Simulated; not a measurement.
Crystal: InRh.

```xyz
2
Lattice="3.1960 0.0000 0.0000 0.0000 3.1960 0.0000 0.0000 0.0000 3.1960" Properties=species:S:1:pos:R:3 pbc="T T T"
In    1.5980    1.5980    1.5980
Rh    0.0000    0.0000    0.0000
```

Base run:

| Property | Result |
| --- | --- |
| Program | unnamed code |
| Functional | PBEsol |
| Potentials or basis | all-electron LAPW, non-relativistic |
| Cutoff | 263 eV (chosen from the basis error) |
| Basis error allowed | 0.001 eV/atom |
| k mesh | 8 × 8 × 8 |
| Occupations | fermi-dirac, width 0.05 eV |
| Spin | no spin polarisation |

Its results: pressure 4.5 GPa.

Problem. The run is repeated on the same cell with these changes: potentials or basis from all-electron LAPW, non-relativistic to all-electron LAPW, inner shells corrected to Dirac's equation. What comes out?

Solution. Pressure -1.1 GPa.

Caveats: relativity is left out, which matters for the heavier elements (some runs).

Time and hardware: of two timed runs behind this (PBEsol band structure; inputs of 2 atoms), the shorter needed 34 s of wall time and the longer 35 s, on one thread of Intel Xeon at 2.5 GHz (Skylake/Cascade Lake). The hosts were shared, so the times are rough. The program was a development build.
